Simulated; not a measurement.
The cell comes from COD entry 9009004, which wasn't checked; take it as a given geometry. The listed cell was then made from it by scaling, straining or moving an atom.

BaF₂: DFT, LDA, all-electron LAPW, scalar-relativistic. What sets it apart from a plain run of this crystal: equal xy, yz and zx engineering shear strains of -2 %.

Command: `dft run input.yaml --threads 1 --pin off --max-ram 4096MiB --backend cpu --events-out ev --progress --plain --runs-dir out` The run took 21 s on 1 thread of Arm Neoverse V2, with other jobs on the host, peak memory 0.38 GiB.

```yaml
crystal:
  lattice:
    - [-0.062001, 3.0690495, 3.0690495]
    - [3.0690495, -0.062001, 3.0690495]
    - [3.0690495, 3.0690495, -0.062001]
  atoms:
    - { symbol: Ba, position: [0.0, 0.0, 0.0] }
    - { symbol: F, position: [0.25, 0.25, 0.25] }
    - { symbol: F, position: [0.75, 0.75, 0.75] }
kpoints:
  mp_grid: { grid: [8, 8, 8] }
  band_path:
    path:
      - [0.0, 0.0, 0.0]
      - [0.5, 0.5, 0.5]
      - [0.2551801333, 0.5, 0.7448198667]
      - [-0.2551801333, 0.2551801333, 0.5]
      - [0.0, 0.0, 0.5]
      - [0.0, 0.0, 0.0]
      - [-0.3775900666, 0.0, 0.3775900666]
      - [0.0, 0.3775900666, 0.6224099334]
      - [0.0, 0.5, 0.5]
    npoints: 5
scf:
  occupations: { method: fermi_dirac, width: 0.01 }
hamiltonian:
  xc: lda
  pseudopotentials: { kind: all_electron, lapw: { basis_error: 0.001 } }
output:
  forces: true
  stress: true
  eigenvalues: true
```

Output (standing set-up lines are left out):

```
LAPW: plane waves up to 7.663 Å⁻¹, error target 1.0e-3 eV per atom; small_component_spin mean_spin; F in spheres of 1.239 Å, 7 of its electrons in bands, Dirac shells []; Ba in spheres of 1.392 Å, 28 of its electrons in bands, Dirac shells []
Crystal: 3 atoms, lattice volume = 59.567 Å³
Basis set: ecut = 223.7501062138897 eV, 447 PW (Γ), exchange–correlation at level 2
Symmetry: 12 space group operations
Space group: R-3m (ITA 166), of the structure as read, at distance tolerance 3.9e-5 Å
k-points: 65 of 512
iter 1 solved again at ethr=3.20e-3 eV; its pass at ethr=1.00e-1 eV (dr2=1.34e0 eV) is discarded
SCF iter   1: F=—  HF=-226618.794610 eV  |F-HF|=—  |Δ(HF+E_count)|=         —  Δρ=3.84e-2  dr2=1.34e0  ethr=3.20e-3  ⟨swp⟩=2.0  Hψ=11733  notcnv=0
preconditioner: auto → none  [insulator: Δε(μ)=8.560 eV  Ē_g=18.301 eV  σ=0.010 eV  W_gap=1.00  n_scr=14 (ndim 8)  ℏωp=23.6 eV  f_vac=0.028  D(μ)=0.00/eV (n_scr^D=0)  ε∞_Penn≈2.7]
iter 2 solved again at ethr=1.95e-4 eV; its pass at ethr=3.20e-3 eV (dr2=8.18e-2 eV) is discarded
SCF iter   2: F=—  HF=-226617.641171 eV  |F-HF|=—  |Δ(HF+E_count)|=    1.15e0  Δρ=8.25e-3  dr2=8.18e-2  ethr=1.95e-4  ⟨swp⟩=2.1  Hψ=10074  notcnv=0  defer=1
SCF iter   3: F=—  HF=-226617.172937 eV  |F-HF|=—  |Δ(HF+E_count)|=   4.68e-1  Δρ=9.36e-3  dr2=8.85e-2  ethr=1.95e-4  ⟨swp⟩=3.2  Hψ=6324  notcnv=0
SCF iter   4: F=—  HF=-226617.150508 eV  |F-HF|=—  |Δ(HF+E_count)|=         —  Δρ=8.79e-4  dr2=8.70e-4  ethr=1.95e-4  ⟨swp⟩=3.0  Hψ=5840  notcnv=0
the basis was enlarged: its passes take 54.8 KiB over the memory plan, 1 of 1 planned eigensolver slots
SCF iter   5: F=—  HF=-226617.149248 eV  |F-HF|=—  |Δ(HF+E_count)|=   1.26e-3  Δρ=4.46e-4  dr2=1.91e-4  ethr=2.07e-6  ⟨swp⟩=2.4  Hψ=5645  notcnv=0
SCF iter   6: F=—  HF=-226617.148956 eV  |F-HF|=—  |Δ(HF+E_count)|=   2.92e-4  Δρ=9.05e-5  dr2=7.20e-6  ethr=4.54e-7  ⟨swp⟩=3.0  Hψ=5950  notcnv=0
SCF iter   7: F=—  HF=-226617.148949 eV  |F-HF|=—  |Δ(HF+E_count)|=   7.30e-6  Δρ=1.66e-5  dr2=2.40e-7  ethr=1.71e-8  ⟨swp⟩=2.1  Hψ=5275  notcnv=0
SCF iter   8: F=-226617.148949 eV  HF=-226617.148949 eV  |F-HF|=4.69e-9  |Δ(HF+E_count)|=   1.06e-7  Δρ=2.07e-6  dr2=3.36e-9  ethr=5.72e-10  ⟨swp⟩=2.9  Hψ=5402  notcnv=0
SCF 1 converged in 8 iterations: F = -226617.148949 eV  dr2 = 3.36e-9
NSCF: frozen V_eff on 41 k-points
SCF converged after 8 iterations
Free energy (F): -226617.148949 eV
Harris-Foulkes:  -226617.148949 eV  (|F-HF|=4.69e-9)
Internal energy: -226617.148949 eV  (E = F + TS)
E sigma→0 (E₀):  -226617.148949 eV
Fermi energy:    7.906474 eV
--- Per-component energies (eV) ---
  E_band       = -2239.059450
  E_kinetic    = 241031.688726
  E_xc         = -5759.697503
  E_electrostatic = -461889.140172  (all electrons and nuclei)
  E_smearing   = -0.000000  (= −TS)
  E_closure    = 0.000000  (closes the sum)
  E_atoms      = -226598.397734  (free atoms, spherical and without spin; not in F)
  Σ components = -226617.148949   (vs F -226617.148949, Δ=0.00e0)
  Basis errors (estimates in eV, not in F): energy 3.4e-4 per atom: plane waves 3.2e-4 (1.9e-4 summed), levels above the bands 0.0e0, relativity 4.6e-9, radial functions 1.4e-5, core shells 8.5e-10; eigenvalues (radial functions only) 8.8e-6; not estimated: angular momenta, meshes, grids; target (lapw.basis_error) 1.0e-3; muffin-tin radii F 1.239 Å, Ba 1.392 Å
--- Forces (eV/Å), atoms counted from 1 ---
  atom   1  Ba     0.00000000     0.00000000     0.00000000
  atom   2  F      0.03964318     0.03964318     0.03964318
  atom   3  F     -0.03964318    -0.03964318    -0.03964318
  max |Σ_I F_I| component: 1.39e-17 eV/Å
--- Stress (GPa, compression-positive) ---
       -4.457393       0.631809       0.631809
        0.631809      -4.457393       0.631809
        0.631809       0.631809      -4.457393
  P = ⅓ Tr σ = -4.4574 GPa (-44.574 kbar)
--- Band table (eV; the first three rows and the last of 65) ---
  k-point 0: bands = ["-227.0626", "-164.4462", "-164.4462", "-164.4416", "-73.5801", "-73.5801", "-73.5753", "-73.5753", "-73.5719", "-18.2160", "-13.8556", "-13.8131", "-3.0186", "-3.0113", "-3.0113", "3.1346", "3.1346", "3.1422", "4.5493", "4.5493", "4.5883", "11.1141", "13.8522", "13.8522", "15.9610", "15.9610"]
  k-point 1: bands = ["-227.0626", "-164.4462", "-164.4462", "-164.4416", "-73.5801", "-73.5801", "-73.5753", "-73.5753", "-73.5719", "-18.1875", "-13.8746", "-13.8463", "-3.0454", "-3.0423", "-3.0345", "3.2004", "3.2064", "3.2996", "4.4431", "4.5264", "4.5690", "11.4699", "13.8120", "13.8517", "15.7740", "15.9704"]
  k-point 2: bands = ["-227.0626", "-164.4462", "-164.4462", "-164.4416", "-73.5801", "-73.5801", "-73.5753", "-73.5753", "-73.5719", "-18.1166", "-13.9625", "-13.8868", "-3.1164", "-3.1009", "-3.0891", "3.3541", "3.3552", "3.6966", "4.2209", "4.4782", "4.5400", "12.2908", "13.7476", "13.8708", "15.2982", "16.0099"]
  k-point 64: bands = ["-227.0626", "-164.4462", "-164.4462", "-164.4416", "-73.5801", "-73.5801", "-73.5753", "-73.5753", "-73.5719", "-17.9771", "-14.1200", "-13.9656", "-3.2192", "-3.2072", "-3.2072", "3.5680", "3.5680", "3.9681", "4.3796", "4.4896", "4.4896", "13.7208", "13.8019", "13.8019", "13.8204", "16.2645"]
```
